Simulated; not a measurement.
What does this script print? It uses the program's Python interface.

`convert_smyco4.py`:
```python
"""Write the input file for SmYCo4 without running it."""

import dft as az

XC = "pbesol"
FILLING = "fermi_dirac"
SIGMA = 0.1

xtal = (
    az.Lattice.from_parameters(5.098076, 5.098076, 5.098076, alpha=60.0, beta=60.0, gamma=60.0)
    .atom("Sm", (0.25, 0.25, 0.25))
    .atom("Y", (0.5, 0.5, 0.5))
    .atom("Co", (0.874873, 0.874873, 0.375381))
    .atom("Co", (0.874873, 0.874873, 0.874873))
    .atom("Co", (0.375381, 0.874873, 0.874873))
    .atom("Co", (0.874873, 0.375381, 0.874873))
    .moments(Sm=5, Co=2.5)
)

calc = (
    xtal.calculation()
    .basis(19 * az.Ha)
    .kpoints(6)
    .functional(XC)
    .spin("collinear")
    .occupations(FILLING, width=SIGMA)
    .phonons("fd", supercell=2, temperatures=(0, 800, 100))
)
text = calc.to_yaml()
print(text)
print("sections:", sorted(calc.input().to_dict()))
```

```console
$ python convert_smyco4.py
crystal:
  lattice:
    a: 5.098076
    b: 5.098076
    c: 5.098076
    alpha: 60.0
    beta: 60.0
    gamma: 60.0
  atoms:
    - { symbol: Sm, position: [0.25, 0.25, 0.25] }
    - { symbol: "Y", position: [0.5, 0.5, 0.5] }
    - { symbol: Co, position: [0.874873, 0.874873, 0.375381] }
    - { symbol: Co, position: [0.874873, 0.874873, 0.874873] }
    - { symbol: Co, position: [0.375381, 0.874873, 0.874873] }
    - { symbol: Co, position: [0.874873, 0.375381, 0.874873] }
basis:
  ecutwfc: 517.016338673772
kpoints:
  mp_grid:
    grid: [6, 6, 6]
hamiltonian:
  xc: pbesol
magnetization:
  spin_polarized: true
  per_species:
    Co: 2.5
    Sm: 5.0
scf:
  occupations:
    method: fermi_dirac
    width: 0.1
phonons:
  method: fd
  supercell: [2, 2, 2]
  temperatures:
    t_min: 0.0
    t_max: 800.0
    t_step: 100.0

sections: ['basis', 'crystal', 'hamiltonian', 'kpoints', 'magnetization', 'phonons', 'scf']
```

The input is only written out: it wasn't run, and its settings aren't tested. The structure comes from a database and needn't be a stable phase.

Time and hardware: the run behind this (6 atoms in its input) took 0.3 s (wall time) on one thread of Arm Neoverse V2. The host was shared with other jobs. The program was a development build.
